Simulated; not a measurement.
Predict the output of the script below (unnamed code through its Python package).

The script, `convert.py`:
```python
# -*- coding: utf-8 -*-
'''Write the input file for CdPS3 without running it.'''

import dft as az
from ase import Atoms

atoms = Atoms(
    ['Cd', 'Cd', 'P', 'P', 'S', 'S', 'S', 'S', 'S', 'S'],
    scaled_positions=[
        (0.33301268, 0.66698732, 0.0),
        (0.66698732, 0.33301268, 0.0),
        (0.05312174, 0.05312174, 0.1647807),
        (0.94687826, 0.94687826, 0.8352193),
        (0.39090417, 0.08003226, 0.24892263),
        (0.91996774, 0.60909583, 0.75107737),
        (0.23149895, 0.23149895, 0.75238779),
        (0.76850105, 0.76850105, 0.24761221),
        (0.60909583, 0.91996774, 0.75107737),
        (0.08003226, 0.39090417, 0.24892263),
    ],
    cell=[
        (3.12678051, -5.4155217, 0.0),
        (3.12678051, 5.4155217, 0.0),
        (-2.01751806, 0.0, 6.79146664),
    ],
    pbc=True,
)
cdps3 = az.Crystal.from_ase(atoms)

model = (
    cdps3.calculation()
    .functional('pbesol')
    .kpoints(4)  # sampling of the Brillouin zone
    .occupations('Fixed')
)
text = model.to_yaml()
print(text)
print('sections:', sorted(model.input().to_dict()))
```

```console
$ python convert.py
crystal:
  lattice:
    - [3.12678051, -5.4155217, 0.0]
    - [3.12678051, 5.4155217, 0.0]
    - [-2.01751806, 0.0, 6.79146664]
  atoms:
    - { symbol: Cd, position: [0.33301268, 0.66698732, 0.0] }
    - { symbol: Cd, position: [0.66698732, 0.33301268, 0.0] }
    - { symbol: P, position: [0.05312174000000001, 0.05312174000000001, 0.16478070000000003] }
    - { symbol: P, position: [0.94687826, 0.94687826, 0.8352193] }
    - { symbol: S, position: [0.39090417, 0.08003226, 0.24892263000000003] }
    - { symbol: S, position: [0.9199677399999999, 0.60909583, 0.75107737] }
    - { symbol: S, position: [0.23149895, 0.23149895000000004, 0.75238779] }
    - { symbol: S, position: [0.7685010500000001, 0.7685010500000001, 0.24761221] }
    - { symbol: S, position: [0.60909583, 0.91996774, 0.75107737] }
    - { symbol: S, position: [0.08003225999999998, 0.39090417, 0.24892263000000003] }
kpoints:
  mp_grid:
    grid: [4, 4, 4]
hamiltonian:
  xc: pbesol
scf:
  occupations:
    method: fixed

sections: ['crystal', 'hamiltonian', 'kpoints', 'scf']
```

The input is only written out: it wasn't run, and its settings aren't tested. The structure comes from a database and needn't be a stable phase.

Time and hardware: the run behind this (10 atoms in its input) took 0.5 s of wall time on one thread of Arm Neoverse V1. The host was shared with other jobs. The program was a development build.
